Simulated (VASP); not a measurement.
# AlP (F-43m) in VASP: notebook, part 2 of 2

VASP 6.6.1. Earlier steps stand in the parts before.

## Step 3: Relaxation of cell and atoms, PBE

This run uses another cell than the first one, of 20.25 Å³/atom, 1.009 times its volume.

Input file INCAR:

```
PREC = Accurate
ENCUT = 600
EDIFF = 1E-6
ISMEAR = 0
SIGMA = 0.03
LREAL = False
LASPH = True
NELM = 80
ALGO = Normal
ISIF = 3
LWAVE = False
LCHARG = False
GGA = PE
IBRION = 2
NSW = 90
EDIFFG = -0.01
```

Input file KPOINTS:

```
Automatic mesh
0
Gamma
  8 8 8
```

Input file POSCAR:

```
AlP
1.0
    0.0000000000      2.7255000000      2.7255000000
    2.7255000000      0.0000000000      2.7255000000
    2.7255000000      2.7255000000      0.0000000000
Al P
1 1
Direct
    0.0000000000      0.0000000000      0.0000000000
    0.2500000000      0.2500000000      0.2500000000
```

Potentials or basis: VASP PAW PBE potentials, release 64 (Al, P).

The run is started by

```bash
cat potpaw_PBE.64/Al/POTCAR potpaw_PBE.64/P/POTCAR > POTCAR
mpirun -np 1 vasp_std > vasp.out
```

Run time: 25 s. Hardware: 1 thread of AMD EPYC 7R13 (Zen 3), shared host; peak memory 0.15 GiB.

Results (log left out):

```yaml
Free_energy: -10.3770 eV
Relaxed_volume: 20.86 Å³/atom
Relaxed_cell: a = 3.893 Å, b = 3.893 Å, c = 3.893 Å, α = 60.00°, β = 60.00°, γ = 60.00°
Space_group_after_relaxing_to_0.05_Å: F-43m (No. 216)
Energy_gained_by_relaxing: 5.0 meV/atom
Ionic_steps: 3
Pressure_after_relaxing: 0.0 GPa
Band_gap_on_the_k_mesh: 1.63 eV, indirect (least direct gap 3.09 eV)
```

Step by step:
| step | energy change (eV) | largest force (eV/Å) | pressure (GPa) | volume (Å³) |
| --- | --- | --- | --- | --- |
| 1 | 0.0000 | 0.0000 | 2.65 | 40.49 |
| 2 | -0.0065 | 0.0000 | -1.43 | 42.48 |
| 3 | -0.0099 | 0.0000 | 0.01 | 41.73 |

Final structure:
```yaml
crystal:
  lattice:
    - [0.00000, 2.75290, 2.75290]
    - [2.75290, 0.00000, 2.75290]
    - [2.75290, 2.75290, 0.00000]
  atoms:
    - { symbol: Al, position: [0.00000, 0.00000, 0.00000] }
    - { symbol: P, position: [0.25000, 0.25000, 0.25000] }
```

Levels at points of the mesh, in eV from the valence-band top:
```
           k point  band 2  band 3  band 4  band 5  band 6  band 7
(0.00, 0.00, 0.00)    0.00    0.00    0.00    3.09    4.53    4.53
(0.50, 0.00, 0.00)   -5.42   -0.75   -0.75    2.72    4.81    4.81
(0.50, 0.50, 0.00)   -5.22   -2.05   -2.05    1.63    2.47   10.86
```

A k mesh can miss the band edges. PBE gaps usually lie below the measured ones, often by a third to a half.

## Step 4: Relaxation of cell and atoms, PBE

This run uses another cell than the first one, of 20.86 Å³/atom, 1.039 times its volume.

INCAR: that of step 3 with these lines changed.

```diff
@@ -2,3 +2,3 @@
 ENCUT = 600
-EDIFF = 1E-6
+EDIFF = 1E-7
 ISMEAR = 0
@@ -15,2 +15,2 @@
 NSW = 90
-EDIFFG = -0.01
+EDIFFG = -0.005
```

KPOINTS is that of step 3.

Input file POSCAR:

```
AlP                                     
1.0
    0.0000000000      2.7528996704      2.7528996704
    2.7528996704     -0.0000000000      2.7528996704
    2.7528996704      2.7528996704     -0.0000000000
  Al              P             
     1     1
Direct
     0.0000000000000000    0.0000000000000000    0.0000000000000000
     0.2500000000000000    0.2500000000000000    0.2500000000000000
```

Potentials or basis: VASP PAW PBE potentials, release 64 (Al, P).

The run is started by

```bash
cat potpaw_PBE.64/Al/POTCAR potpaw_PBE.64/P/POTCAR > POTCAR
mpirun -np 1 vasp_std > vasp.out
```

OUTCAR:

```text
PREC = Accurate
   ENCUT = 600
   EDIFF = 1E-7
   ISMEAR = 0
   LREAL = False
   LASPH = True
   NELM = 80
   ISIF = 3
   GGA = PE
   IBRION = 2
   NSW = 90
   EDIFFG = -0.005

 ion  position               nearest neighbor table
   1  0.000  0.000  0.000-   2 2.38   2 2.38   2 2.38   2 2.38
   2  0.250  0.250  0.250-   1 2.38   1 2.38   1 2.38   1 2.38

  LATTYP: Found a face centered cubic cell.
 ALAT       =     5.5057993408

  Lattice vectors:

 A1 = (   0.0000000000,   2.7528996704,   2.7528996704)
 A2 = (   2.7528996704,   0.0000000000,   2.7528996704)
 A3 = (   2.7528996704,   2.7528996704,   0.0000000000)

Analysis of symmetry for initial positions (statically):
=====================================================================
 Subroutine PRICEL returns:
 Original cell was already a primitive cell.

 Routine SETGRP: Setting up the symmetry group for a
 face centered cubic supercell.

 Subroutine GETGRP returns: Found 24 space group operations
 (whereof 24 operations were pure point group operations)
 out of a pool of 48 trial point group operations.

The static configuration has the point symmetry T_d .

Analysis of symmetry for dynamics (positions and initial velocities):
[... 162 lines left out ...]

 val. band max:        4.3534456216   @ k =   0.0000   0.0000   0.0000
 cond. band min:       5.9815938719   @ k =   0.5000   0.5000   0.0000
 fundamental gap:      1.6281482504
 Fermi energy:         4.5126453808

 k-point     1 :       0.0000    0.0000    0.0000
  band No.  band energies     occupation
      1      -7.0098      2.00000
      2       4.3534      2.00000
      3       4.3534      2.00000
      4       4.3534      2.00000
      5       7.4459      0.00000
      6       8.8797      0.00000
      7       8.8797      0.00000
      8       8.8797      0.00000
[... 243 lines left out ...]
 k-point    24 :      -0.3750    0.2500    0.1250
  band No.  band energies     occupation
      1      -5.0903      2.00000
      2      -0.7231      2.00000
      3       1.8167      2.00000
      4       2.9091      2.00000
      5       8.2738      0.00000
      6       8.8513      0.00000
      7      11.1615      0.00000
      8      11.9766      0.00000

 [... further k-points ...]
[... 5 lines left out ...]
  --------------------------------------------------------------------------------------
  -------------------------------------------------------------------------------------
  Total        0.0011834      0.0011834      0.0011834      0.0000000      0.0000000      0.0000000
  in kB        0.0454384      0.0454384      0.0454384      0.0000000      0.0000000      0.0000000
  external PRESSURE =       0.0454384 kB  Pullay stress =       0.0000000 kB

 VOLUME and BASIS-vectors are now :
 -----------------------------------------------------------------------------
  energy-cutoff  :      600.00
  volume of cell :       41.73
      direct lattice vectors                 reciprocal lattice vectors
     0.000000000  2.752899670  2.752899670    -0.181626670  0.181626670  0.181626670
     2.752899670  0.000000000  2.752899670     0.181626670 -0.181626670  0.181626670
     2.752899670  2.752899670  0.000000000     0.181626670  0.181626670 -0.181626670

 POSITION                                       TOTAL-FORCE (eV/Angst)
 -----------------------------------------------------------------------------------
      0.00000      0.00000      0.00000         0.000000      0.000000     -0.000000
      1.37645      1.37645      1.37645        -0.000000     -0.000000      0.000000
 -----------------------------------------------------------------------------------
    total drift:                               -0.000000     -0.000000     -0.000000

  FREE ENERGIE OF THE ION-ELECTRON SYSTEM (eV)
  ---------------------------------------------------
  free  energy   TOTEN  =       -10.3771138154 eV

  energy  without entropy=      -10.3771138154  energy(sigma->0) =      -10.37711382

 reached required accuracy - stopping structural energy minimisation
```

CONTCAR:

```text
AlP
   1.00000000000000
     0.0000000000000000    2.7528996704000002    2.7528996704000002
     2.7528996704000002    0.0000000000000000    2.7528996704000002
     2.7528996704000002    2.7528996704000002    0.0000000000000000
  Al              P
     1     1
Direct
     0.0000000000000000    0.0000000000000000    0.0000000000000000
     0.2500000000000000    0.2500000000000000    0.2500000000000000

  0.00000000E+00  0.00000000E+00  0.00000000E+00
  0.00000000E+00  0.00000000E+00  0.00000000E+00
```

It took 12 s on 1 thread of AMD EPYC 7R13 (Zen 3), shared host; peak memory 0.14 GiB.

What came out:

```yaml
Free_energy: -10.3771 eV
Pressure_after_relaxing: 0.0 GPa
Band_gap_on_the_k_mesh: 1.63 eV, indirect (least direct gap 3.09 eV)
```

Final structure:
```yaml
crystal:
  lattice:
    - [0.00000, 2.75290, 2.75290]
    - [2.75290, 0.00000, 2.75290]
    - [2.75290, 2.75290, 0.00000]
  atoms:
    - { symbol: Al, position: [0.00000, 0.00000, 0.00000] }
    - { symbol: P, position: [0.25000, 0.25000, 0.25000] }
```

Caveat: the relaxation stopped at its first step, so nothing moved.
